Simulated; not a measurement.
# SnS (Cmcm): band structure with PBE0

Aim: the band structure of SnS with PBE0.

All numbers are computed with an electronic-structure code; they aren't measurements. Logs are shortened: lines on timing, memory, paths and dates and some standing lists are left out, and cuts for length are marked.

**1. The structure**

It takes space group Cmcm (No. 63, orthorhombic). Conventional cell: a = 4.148 Å, b = 11.480 Å, c = 4.177 Å, α = 90.00°, β = 90.00°, γ = 90.00°. Sn (site symmetry m2m) is surrounded by 5 S at 2.63 to 2.96 Å. S (site symmetry m2m) is surrounded by 5 Sn at 2.63 to 2.96 Å.

Measurements of this composition are mostly on another form, of space group No. 62.

**2. Band structure, PBE0**

Input file input.yaml:

```yaml
crystal:
  lattice:
    - [2.074, -5.74, 0.0]
    - [2.074, 5.74, 0.0]
    - [0.0, 0.0, 4.177]
  atoms:
    - { symbol: Sn, position: [0.12, 0.88, 0.75] }
    - { symbol: Sn, position: [0.88, 0.12, 0.25] }
    - { symbol: S, position: [0.349, 0.651, 0.75] }
    - { symbol: S, position: [0.651, 0.349, 0.25] }
hamiltonian:
  xc: pbe0
  pseudopotentials: { kind: paw }
kpoints:
  mp_grid: { grid: [4, 4, 4] }
  band_path:
    path:
      - [[0.0, 0.0, 0.0], [0.2826387658, 0.2826387658, 0.0], [0.0, 0.5, 0.0], [0.0, 0.5, 0.5], [0.2826387658, 0.2826387658, 0.5], [0.0, 0.0, 0.5], [0.0, 0.0, 0.0], [-0.5, 0.5, 0.0], [-0.2826387658, 0.7173612342, 0.0], [-0.2826387658, 0.7173612342, 0.5], [-0.5, 0.5, 0.5], [-0.5, 0.5, 0.0]]
      - [[0.0, 0.0, 0.5], [-0.5, 0.5, 0.5]]
    npoints: 4
scf:
  occupations: { method: fermi_dirac, width: 0.05 }
  n_extra_bands: 10
output:
  forces: true
  stress: true
  eigenvalues: true
  fatbands: false
  write_density: true
  write_potential: true
  elf: true
  volumetric_format: npy
```

Potentials or basis: built-in PAW.

Started as:

```sh
$ dft run input.yaml --threads 2 --pin off --max-ram 5632MiB --backend cpu --events-out ev --progress --plain --runs-dir out
```

Output:

```text
Warning: output.stress: scf.convergence.dr2_threshold = 1e-7 eV (the SCF's general default) is looser than the 4e-10 eV advised for a printed stress (1e-10 eV for each atom of the cell: 4). What an SCF threshold leaves in a stress goes as its square root, and in the free energy as the threshold itself, and one threshold admits the most on a small cell: of the crystals measured, under no hybrid functional and no lock of the moments, on runs that ended without the residual-converged pass, on stresses that held no estimate of that error, the worst erred by over 100 MPa in a component at 1e-7 eV an atom and by under 5 at 1e-10. Set scf.convergence.dr2_threshold to 4e-10 eV or tighter. The threshold is an SCF's pass mark: one that does not reach it within its budget of iterations ends unconverged, or closes short of it on a stop that the run arms, and scf.convergence.dr2_threshold's page says what that costs each kind of run
Warning: output.stress: scf.exx.energy_threshold = 1e-6 eV is looser than the 4e-8 eV advised for a stress under a hybrid functional (1e-8 eV for each atom of the cell: 4). Every SCF of the exchange loop can meet its threshold on dr2 while the loop round them stops early: no threshold on dr2 bounds what that leaves in the stress. Set scf.exx.energy_threshold to 4e-8 eV or tighter. The threshold is the loop's pass mark: a loop that does not reach it within its budget of cycles ends unconverged, and scf.exx.energy_threshold's page has the law
Warning: RAYON_NUM_THREADS=2 ignored (pool sized by the plan → 2); use --threads N
scf.n_extra_bands = 10 over 20 filled bands (N_el = 40.0): the run solves 30 bands
Engine: dft, aarch64-unknown-linux-gnu
Pseudopotentials: kind: paw
Pseudopotential: Sn, paw, valence charge 14, recommended cutoff 420 eV (normal), Sn.paw
Pseudopotential: S, paw, valence charge 6, recommended cutoff 420 eV (normal), S.paw
Functional definition: PBE0
  parameter a = 0.25
  parameter kappa = 0.804
  parameter beta = 0.06672455060314922
  exchange = (1 - a)*pbe_x(kappa = kappa, mu = beta*pi^2/3) + a*exact_x
  correlation = pbe_c(beta = beta)
Crystal: 4 atoms, lattice volume = 99.452 Å³
Basis set: ecut = 420 eV, 1941 PW (Γ), exchange–correlation on 90×90×60 points (8 copies of the dense FFT grid, shifted against one another)
Bands: 30, of which v1, the nominal top of the filled ones, is band 20 counted from 1 (19 counted from 0)
Symmetry: 8 space group operations
Space group: Cmcm (ITA 63), of the structure as read, at distance tolerance 4.6e-5 Å
k-points: 21 of 64
Non-local potential: Sn, projectors of the file, l = 0: 2, l = 1: 2, l = 2: 2, l = 3: 2
Non-local potential: S, projectors of the file, l = 0: 2, l = 1: 2, l = 2: 2
PAW form: soft (Blöchl's): semilocal exchange-correlation on the pseudo side does not see the compensation charge
PAW frozen core: Sn, regenerated for the run's functional, and the local potential with it (the file was generated under x = pbe(κ = 0.804, μ = 0.2195149727645171), c = pbe(β = 0.06672455060314922))
PAW frozen core: S, regenerated for the run's functional, and the local potential with it (the file was generated under x = pbe(κ = 0.804, μ = 0.2195149727645171), c = pbe(β = 0.06672455060314922))
PAW one-centre angular grid: Sn, 590 points (default); XC on 64 Gauss nodes
PAW one-centre angular grid: S, 110 points (default); XC on 64 Gauss nodes
Initial density: superposition of atomic densities (neutral atoms: chi_scale 0, normalization atom), corrected by the library's trained network
Initial wavefunctions: pseudopotential atomic-orbital guess
Functional: x = pbe(κ = 0.804, μ = 0.2195149727645171), c = pbe(β = 0.06672455060314922), warm-up for x = 0.75 pbe(κ = 0.804, μ = 0.2195149727645171) + 0.25 exact, c = pbe(β = 0.06672455060314922)
SCF iter   1: F=—  HF=-13854.274358 eV  |F-HF|=—  |Δ(HF+E_count)|=         —  Δρ=1.66e-3  dr2=3.31e-3  ethr=1.77e-3  ⟨swp⟩=14.9  Hψ=3298  notcnv=0
preconditioner: auto → none  [insulator: Δε(μ)=0.817 eV  Ē_g=18.598 eV  σ=0.050 eV  W_gap=1.00  n_scr=26 (ndim 8)  ℏωp=23.5 eV  f_vac=0.000  D(μ)=0.00/eV (n_scr^D=0)]
SCF iter   2: F=—  HF=-13854.275287 eV  |F-HF|=—  |Δ(HF+E_count)|=   9.30e-4  Δρ=8.07e-4  dr2=6.69e-4  ethr=8.26e-6  ⟨swp⟩=4.3  Hψ=1772  notcnv=0  defer=7
SCF iter   3: F=—  HF=-13854.275425 eV  |F-HF|=—  |Δ(HF+E_count)|=   1.38e-4  Δρ=3.32e-4  dr2=2.40e-4  ethr=1.67e-6  ⟨swp⟩=3.1  Hψ=1322  notcnv=0  defer=2
iter 4 solved again at ethr=1.09e-8 eV; its pass at ethr=6.00e-7 eV (dr2=4.37e-6 eV) is discarded
SCF iter   4: F=-13854.275445 eV  HF=-13854.275443 eV  |F-HF|=2.74e-6  |Δ(HF+E_count)|=   1.78e-5  Δρ=9.11e-5  dr2=5.01e-6  ethr=1.09e-8  ⟨swp⟩=4.3  Hψ=2762  notcnv=0  defer=2
SCF 1 stopped early in 4 iterations: F = -13854.275445 eV  dr2 = 5.01e-6
Initial density: handed on by an earlier stage of this run
Initial wavefunctions: those handed on with the density
Functional: x = 0.75 pbe(κ = 0.804, μ = 0.2195149727645171) + 0.25 exact, c = pbe(β = 0.06672455060314922)
Frozen-core exchange: fock
SCF iter   1: F=—  HF=-13862.199331 eV  |F-HF|=—  |Δ(HF+E_count)|=         —  Δρ=5.13e-3  dr2=2.71e-2  ethr=1.25e-7  ⟨swp⟩=11.3  Hψ=3849  notcnv=0
preconditioner: auto → none  [insulator: Δε(μ)=1.808 eV  Ē_g=21.495 eV  σ=0.050 eV  W_gap=1.00  n_scr=26 (ndim 8)  ℏωp=23.5 eV  f_vac=0.000  D(μ)=0.00/eV (n_scr^D=0)]
SCF iter   2: F=—  HF=-13862.190288 eV  |F-HF|=—  |Δ(HF+E_count)|=   9.04e-3  Δρ=2.08e-3  dr2=6.39e-3  ethr=1.25e-7  ⟨swp⟩=5.0  Hψ=2430  notcnv=0
SCF iter   3: F=—  HF=-13862.207752 eV  |F-HF|=—  |Δ(HF+E_count)|=   1.75e-2  Δρ=1.45e-3  dr2=3.00e-3  ethr=1.25e-7  ⟨swp⟩=5.0  Hψ=2276  notcnv=0
SCF iter   4: F=—  HF=-13862.206818 eV  |F-HF|=—  |Δ(HF+E_count)|=   9.34e-4  Δρ=2.00e-4  dr2=2.02e-4  ethr=1.25e-7  ⟨swp⟩=4.8  Hψ=1809  notcnv=0
SCF iter   5: F=—  HF=-13862.207464 eV  |F-HF|=—  |Δ(HF+E_count)|=   6.46e-4  Δρ=2.46e-4  dr2=1.21e-4  ethr=6.83e-8  ⟨swp⟩=4.1  Hψ=1629  notcnv=0
SCF iter   6: F=-13862.207452 eV  HF=-13862.207456 eV  |F-HF|=3.11e-6  |Δ(HF+E_count)|=   7.97e-6  Δρ=6.01e-5  dr2=5.91e-6  ethr=6.83e-8  ⟨swp⟩=3.4  Hψ=1285  notcnv=0
SCF 2 stopped early in 6 iterations: F = -13862.207452 eV  dr2 = 5.91e-6
  Residual-converged pass: ⟨swp⟩=4.1  Hψ=1688  notcnv=0  max |occ|·‖R‖ = 6.5e-6 eV (tolerance 6.7e-6 eV)  dr2=5.85e-6  dr2_onsite=2.24e-7  max |Δocc| = 1.4e-13
hybrid outer 1: dexx = +2.139e-2 eV, tail = 9.82e-5 eV
Frozen-core exchange: fock
SCF iter   1: F=—  HF=-13862.207067 eV  |F-HF|=—  |Δ(HF+E_count)|=         —  Δρ=5.79e-5  dr2=4.45e-6  ethr=1.23e-6  ⟨swp⟩=5.0  Hψ=1625  notcnv=0
preconditioner: auto → none  [insulator: Δε(μ)=1.852 eV  Ē_g=21.515 eV  σ=0.050 eV  W_gap=1.00  n_scr=26 (ndim 8)  ℏωp=23.5 eV  f_vac=0.000  D(μ)=0.00/eV (n_scr^D=0)]
SCF iter   2: F=—  HF=-13862.207068 eV  |F-HF|=—  |Δ(HF+E_count)|=   1.02e-6  Δρ=2.65e-5  dr2=6.40e-7  ethr=9.73e-9  ⟨swp⟩=4.0  Hψ=1325  notcnv=0  defer=1
SCF iter   3: F=—  HF=-13862.207069 eV  |F-HF|=—  |Δ(HF+E_count)|=   1.43e-8  Δρ=1.13e-5  dr2=2.48e-7  ethr=1.58e-9  ⟨swp⟩=3.8  Hψ=1324  notcnv=0  defer=6
SCF iter   4: F=—  HF=-13862.207068 eV  |F-HF|=—  |Δ(HF+E_count)|=   8.13e-8  Δρ=3.27e-6  dr2=1.99e-8  ethr=5.75e-10  ⟨swp⟩=3.8  Hψ=1381  notcnv=0  defer=9
SCF iter   5: F=-13862.207068 eV  HF=-13862.207068 eV  |F-HF|=4.83e-9  |Δ(HF+E_count)|=   3.73e-9  Δρ=1.75e-6  dr2=5.76e-9  ethr=4.79e-11  ⟨swp⟩=4.7  Hψ=1505  notcnv=0  defer=13
SCF 3 converged in 5 iterations: F = -13862.207068 eV  dr2 = 5.76e-9
  Residual-converged pass: ⟨swp⟩=4.0  Hψ=1621  notcnv=0  max |occ|·‖R‖ = 5.7e-7 eV (tolerance 6.3e-7 eV)  dr2=6.02e-9  dr2_onsite=2.20e-10  max |Δocc| = 1.7e-16
hybrid outer 2: dexx = +1.697e-6 eV, tail = 2.81e-8 eV, Δε = 3.52e-3 eV (about 1.03e-4 eV left of the loop's levels), ΔF = 2.01e-2 eV/Å (tail 2.06e-3)
Frozen-core exchange: fock
SCF iter   1: F=—  HF=-13862.207068 eV  |F-HF|=—  |Δ(HF+E_count)|=         —  Δρ=1.91e-6  dr2=5.86e-9  ethr=3.51e-10  ⟨swp⟩=6.9  Hψ=1768  notcnv=0
SCF iter   2: F=-13862.207068 eV  HF=-13862.207068 eV  |F-HF|=4.22e-10  |Δ(HF+E_count)|=   1.10e-9  Δρ=6.36e-7  dr2=7.65e-10  ethr=1.45e-11  ⟨swp⟩=4.2  Hψ=1369  notcnv=0  defer=2
SCF 4 converged in 2 iterations: F = -13862.207068 eV  dr2 = 7.65e-10
  Residual-converged pass: ⟨swp⟩=3.7  Hψ=1474  notcnv=0  max |occ|·‖R‖ = 5.3e-7 eV (tolerance 5.4e-7 eV)  dr2=7.93e-10  dr2_onsite=1.04e-11  max |Δocc| = 6.1e-18
hybrid outer 3: dexx = +1.235e-9 eV, tail = 1.56e-9 eV, Δε = 8.37e-5 eV (about 2.41e-5 eV left of the loop's levels), ΔF = 2.36e-4 eV/Å (tail 4.29e-4)
NSCF: frozen V_eff on 50 k-points
hybrid SCF converged: 3 outer / 13 inner (+4 warm-up), last move |dexx| = 1.24e-9 eV, tail = 1.56e-9 eV
Stability not checked: this state was not tested for a lower state beside it, because the functional holds exact exchange (a hybrid, or Hartree-Fock), whose exchange loop this test does not read (fock_operator; see scf.lower_state_search)
Free energy (F): -13862.207068 eV
Frozen-core exchange: fock
Harris-Foulkes:  -13862.207068 eV  (|F-HF|=4.22e-10)
Internal energy: -13862.207068 eV  (E = F + TS)
E sigma→0 (E₀):  -13862.207068 eV
Fermi energy:    8.062684 eV
--- Per-component energies (eV) ---
  E_band       = -299.828037
  E_kinetic    = 578.947230
  E_local      = -2165.106975  (includes V_loc(G=0)·N_el)
  E_nonlocal   = -10.971493
  E_hartree    = 1229.381953
  E_xc         = -734.951520
  E_vxc        = -283.069777  (∫ρ·V_xc dr)
  E_exx        = -110.953081  (= α·E_x^exact, valence–valence)
  E_paw        = -9589.361272  (= ΣΔE_a)
  E_vpaw       = -656.485185  (= ΣTr[D̂ρ^β])
  E_aug_tail   = 0.000002  (compensation charges beyond the density's cutoff)
  E_ewald      = -3059.561584
  E_core_change = 0.369669  (= ΣΔE_core)
  E_smearing   = -0.000000  (= −TS)
  E_closure    = 0.000001  (closes the sum)
  Σ components = -13862.207068   (vs F -13862.207068, Δ=-1.82e-12)
--- Forces (eV/Å), atoms counted from 1 ---
  atom   1  Sn     0.00000000    -0.73100522     0.00000000
  atom   2  Sn     0.00000000     0.73100522     0.00000000
  atom   3  S      0.00000000     0.26857530     0.00000000
  atom   4  S      0.00000000    -0.26857530     0.00000000
  max |Σ_I F_I| component: 5.55e-17 eV/Å
--- Stress (GPa, compression-positive) ---
       -3.351767       0.000000       0.000000
        0.000000      -2.488789       0.000000
        0.000000       0.000000      -3.217809
  P = ⅓ Tr σ = -3.0195 GPa (-30.195 kbar)
--- Band table (eV; the first three rows and the last of 21) ---
  k-point 0: bands = ["-16.3753", "-16.3745", "-16.3622", "-16.3564", "-16.3385", "-16.3254", "-16.2979", "-16.2945", "-16.2863", "-16.2507", "-7.8540", "-6.0063", "0.7855", "0.9500", "2.2156", "3.2059", "3.6741", "4.6202", "5.1375", "6.5317", "12.3089", "12.5708", "12.6662", "13.0465", "13.9532", "14.5151", "14.5925", "15.0226", "15.8598", "17.6348"]
  k-point 1: bands = ["-16.3706", "-16.3677", "-16.3665", "-16.3636", "-16.3383", "-16.3098", "-16.3014", "-16.2914", "-16.2856", "-16.2616", "-7.5011", "-6.0956", "-0.2469", "0.5841", "2.0008", "3.9600", "4.1390", "4.9644", "5.9204", "6.2509", "10.9619", "11.1383", "11.4493", "12.4432", "13.5096", "13.8647", "14.7660", "16.5925", "17.1859", "18.6551"]
  k-point 2: bands = ["-16.3717", "-16.3717", "-16.3646", "-16.3646", "-16.3178", "-16.3178", "-16.2869", "-16.2869", "-16.2846", "-16.2846", "-6.6734", "-6.6734", "-0.5187", "-0.5187", "3.1451", "3.1451", "5.0443", "5.0443", "6.7698", "6.7698", "9.5780", "9.5780", "10.4450", "10.4450", "14.0585", "14.0585", "18.2667", "18.2667", "18.5455", "18.5455"]
  k-point 20: bands = ["-16.3691", "-16.3691", "-16.3641", "-16.3641", "-16.3282", "-16.3282", "-16.2894", "-16.2894", "-16.2736", "-16.2736", "-6.6068", "-6.6068", "-1.2430", "-1.2430", "4.9211", "4.9211", "5.1451", "5.1451", "6.1322", "6.1322", "10.2607", "10.2607", "11.0437", "11.0437", "11.7726", "11.7726", "16.5785", "16.5785", "17.0089", "17.0089"]
```

Run time: 5.8 min. Hardware: 2 threads of Arm Neoverse V2, shared host; peak memory 1.7 GiB.

What came out:

```
Free energy             : -13862.2071 eV
Pressure                : -3.0 GPa
Largest force           : 0.731 eV/Å
Band gap on the k mesh  : 1.85 eV, indirect (least direct gap 2.38 eV)
Band gap along the path : 1.63 eV, indirect (least direct gap 1.98 eV)
```

Forces in eV/Å, atoms in the order of the input:
```
Sn   0.000 -0.731  0.000
Sn   0.000  0.731  0.000
S    0.000  0.269  0.000
S    0.000 -0.269  0.000
```

Levels at the corners of the path, in eV from the valence-band top:
```tsv
point	band 16	band 17	band 18	band 19	band 20	band 21	band 22	band 23	band 24	band 25
Γ	-4.12	-3.65	-2.70	-2.19	-0.79	4.98	5.25	5.34	5.72	6.63
X	-2.46	-2.28	-2.25	-1.54	0.00	2.27	2.28	3.09	3.60	4.43
S	-3.23	-2.45	-2.23	-1.00	-0.22	2.47	2.51	2.57	4.02	4.62
R	-5.62	-4.35	-4.35	-2.14	-2.14	3.75	3.75	5.86	5.86	8.11
A	-5.82	-3.65	-3.65	-2.21	-2.21	3.62	3.62	6.02	6.02	7.43
Z	-4.18	-2.28	-2.28	-0.55	-0.55	2.25	2.25	3.12	3.12	6.73
Γ	-4.12	-3.65	-2.70	-2.19	-0.79	4.98	5.25	5.34	5.72	6.63
Y	-3.71	-2.75	-2.28	-2.17	-0.92	1.63	4.64	5.13	5.65	6.24
X1	-2.46	-2.28	-2.25	-1.54	0.00	2.27	2.28	3.09	3.60	4.43
A1	-5.82	-3.65	-3.65	-2.21	-2.21	3.62	3.62	6.02	6.02	7.43
T	-2.40	-2.18	-2.18	-1.19	-1.19	2.94	2.94	3.72	3.72	4.45
Y	-3.71	-2.75	-2.28	-2.17	-0.92	1.63	4.64	5.13	5.65	6.24
Z	-4.18	-2.28	-2.28	-0.55	-0.55	2.25	2.25	3.12	3.12	6.73
T	-2.40	-2.18	-2.18	-1.19	-1.19	2.94	2.94	3.72	3.72	4.45
```

Caveat: the k mesh misses the band edges, so the gap on the mesh is wider than the one along the path; spin-orbit coupling is left out, which moves the levels of the heavy elements; the cell was measured hot, at 905 K; the PAW data sets come from PBE, with cores solved anew for the run's functional, which leaves a small shift of forces and pressure; the thresholds are loose for stress.
